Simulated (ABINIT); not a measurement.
YbP:

```
Yb P
1.0
     0.00000    2.77575    2.77575
     2.77575    0.00000    2.77575
     2.77575    2.77575    0.00000
Yb P
1 1
Direct
  0.50000 0.50000 0.50000
  0.00000 0.00000 0.00000
```

Base run:

| Quantity | Value |
| --- | --- |
| Program | ABINIT 10.8.3 (patched build) |
| Functional | LDA |
| Potentials or basis | JTH PAW LDA v2.0 |
| Cutoff | 680 eV |
| k mesh | 6 × 6 × 6 |
| Occupations | fermi-dirac, width 0.05 eV |
| Spin | collinear spin, ferromagnetic start |
| Starting moments | [1.0, 0.0] μB |

Its results: band gap on the k mesh none (metal or under the smearing width); pressure -2.6 GPa; net moment 0.00 μB per cell.

Q: The run is repeated on the same cell with these changes: k mesh from 6 × 6 × 6 to 3 × 3 × 3. What comes out?

A: Band gap on the k mesh none (metal or under the smearing width); pressure -2.0 GPa; net moment 0.00 μB per cell.

Caveats: some runs use coarse meshes; small starting moments can end in a higher magnetic state in this program; spin-orbit coupling is left out, which moves the levels of the heavy elements; without U or exact exchange the f levels are misplaced, which can close gaps and shift moments and volumes.

Not every run made on this cell is shown here.

Of two timed runs behind this (LDA single point; inputs of 2 atoms), the shorter needed 33 s of wall time and the longer 97 s, on one thread of Arm Neoverse V1. Launch command: `abinit run.abi > log 2>&1`. The hosts were shared with other jobs.
